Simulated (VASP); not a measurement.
Crystal: B2O3.

```xyz
10
Lattice="3.9170 -2.3125 0.0000 3.9170 2.3125 0.0000 0.0000 0.0000 4.1359" Properties=species:S:1:pos:R:3 pbc="T T T"
B     1.2941    0.7359    2.3477
B     6.5399   -0.7359    0.2797
B     1.2941   -0.7359    0.2797
B     6.5399    0.7359    2.3477
O     3.9170   -1.1813    2.0691
O     3.9170    1.1813    0.0012
O     6.1920   -0.6016    1.7309
O     1.6420    0.6016    3.7989
O     6.1920    0.6016    3.7989
O     1.6420   -0.6016    1.7309
```

The cell is a database's computed one.

Base run:

| Property | Result |
| --- | --- |
| Program | VASP 6.6.1 |
| Functional | TB-mBJ |
| Potentials or basis | VASP PAW PBE potentials, release 64 (B, O) |
| Cutoff | 520 eV |
| k mesh | 6 × 6 × 6 |
| Occupations | gaussian, width 0.02 eV |
| Spin | no spin polarisation |

Its results: band gap on the k mesh 10.81 eV, indirect (least direct gap 10.97 eV).

**Question.** The run is repeated on the same cell with these changes: functional from TB-mBJ to PBEsol. What comes out?

**Answer.** Band gap on the k mesh 8.42 eV, indirect (least direct gap 8.70 eV).

Wall time of the runs with 10 atoms in the input: PBEsol band structure, 97 s; TB-mBJ band structure, 5 min. They ran on one MPI rank of Intel Xeon 6975P-C (Granite Rapids). Launch command: `mpirun -np 1 vasp_std > vasp.out`. The times give a sense of scale, and aren't a controlled comparison. The hosts were shared with other jobs.
